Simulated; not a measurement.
# Al5C3N: a relaxation, part 3 of 3

Aim: relax the cell and atoms of Al5C3N.

DFT PBE, scalar-relativistic, plane waves, PAW.

## Step 4: Changing settings: occupations.method fermi_dirac, occupations.width 0.2

The input, input.yaml:

```yaml
crystal:
  lattice:
    - [3.3087308906, 0.0, 0.0]
    - [-1.6543654453, 2.8654450055, 0.0]
    - [0.0, 0.0, 21.8376474347]
  atoms:
    - { symbol: Al, position: [0.0, 0.0, 0.6591089433] }
    - { symbol: Al, position: [0.3333333333, 0.6666666667, 0.0446159938] }
    - { symbol: Al, position: [0.3333333333, 0.6666666667, 0.2625924147] }
    - { symbol: Al, position: [0.6666666667, 0.3333333333, 0.9528005365] }
    - { symbol: Al, position: [0.6666666667, 0.3333333333, 0.5446159938] }
    - { symbol: Al, position: [0.0, 0.0, 0.847638511] }
    - { symbol: Al, position: [0.0, 0.0, 0.1591089433] }
    - { symbol: Al, position: [0.3333333333, 0.6666666667, 0.4528005365] }
    - { symbol: Al, position: [0.6666666667, 0.3333333333, 0.7625924147] }
    - { symbol: Al, position: [0.0, 0.0, 0.347638511] }
    - { symbol: C, position: [0.0, 0.0, 0.248904404] }
    - { symbol: C, position: [0.3333333333, 0.6666666667, 0.3657467424] }
    - { symbol: C, position: [0.0, 0.0, 0.748904404] }
    - { symbol: C, position: [0.0, 0.0, 0.5020003055] }
    - { symbol: C, position: [0.6666666667, 0.3333333333, 0.8657467424] }
    - { symbol: C, position: [0.0, 0.0, 0.0020003055] }
    - { symbol: "N", position: [0.3333333333, 0.6666666667, 0.1295911489] }
    - { symbol: "N", position: [0.6666666667, 0.3333333333, 0.6295911489] }
basis:
  ecutwfc: 420
kpoints:
  mp_grid: { grid: [12, 12, 2] }
hamiltonian:
  xc: pbe
scf:
  occupations: { method: fermi_dirac, width: 0.2 }
output:
  forces: true
  eigenvalues: true
  stress: true
```

Started as:

```
dft run input.yaml --threads 4 --pin off --max-ram 9216MiB --backend cpu --events-out ev --progress --plain --runs-dir out
```

Log (excerpt; [...] marks lines left out):

```text
Warning: RAYON_NUM_THREADS=4 ignored (pool sized by the plan → 4); use --threads N
band count auto-derived: 52 (N_el = 64.0; filled up to band 32; 50 by the electrons, moments and atoms)
[...]
Pseudopotentials: kind: paw
Pseudopotential: Al, paw, valence charge 3, recommended cutoff 420 eV (normal), Al.paw
Pseudopotential: C, paw, valence charge 4, recommended cutoff 420 eV (normal), C.paw
[...]
  atom   5  Al     0.00000000     0.00000000    -0.03775491
  atom   6  Al     0.00000000    -0.00000000     0.00645382
  atom   7  Al     0.00000000     0.00000000    -0.04388379
  atom   8  Al     0.00000000     0.00000000     0.07337296
[...]
--- Stress (GPa, compression-positive) ---
       -0.029026       0.000000       0.000000
        0.000000      -0.029026      -0.000000
        0.000000      -0.000000       0.048774
  P = ⅓ Tr σ = -0.0031 GPa (-0.031 kbar)
--- Band table (eV; the first three rows and the last of 38) ---
[...]
```

Wall time 8.9 s (4 threads of Arm Neoverse V1, shared host); peak memory 0.69 GiB.

| run | ending | energy change | pressure (GPa) | gap (eV) | force (eV/Å) | cycles | time |
| --- | --- | --- | --- | --- | --- | --- | --- |
| step 3 | converged | 0 | 0.0 | 0.84 | 0.00 | - | 66 s |
| variant | converged | +0.7 meV/atom (σ→0) | 0.0 | 0.89 | 0.07 | 6 | 8.9 s |

Changing the smearing moves the energy by +0.7 meV/atom (σ→0 values), and the gap on the mesh goes from 0.84 to 0.89 eV and the largest force goes from 0.00 to 0.07 eV/Å.

## Step 5: Results

The summary covers parts 1 to 3.

| quantity | value |
| --- | --- |
| relaxed cell | a = 3.309 Å, b = 3.309 Å, c = 21.838 Å, α = 90.00°, β = 90.00°, γ = 120.00° |
| space group (0.01 Å) | P6_3mc (No. 186) |
| volume | 11.50 Å³/atom |
| formation energy (elements from runs with the same settings, not shown) | -0.32 eV/atom |
| gap on the mesh | 0.84 eV |
| step 4, run with occupations.method fermi_dirac, occupations.width 0.2 (against step 3) | +0.7 meV/atom; the gap on the mesh goes from 0.84 to 0.89 eV; the largest force goes from 0.00 to 0.07 eV/Å |

**Reading.** Relaxation left the volume within 0.5 % of the start.

The gaps are Kohn-Sham values of a semilocal functional, not quasiparticle or optical gaps. Such gaps usually fall short of the measured ones.
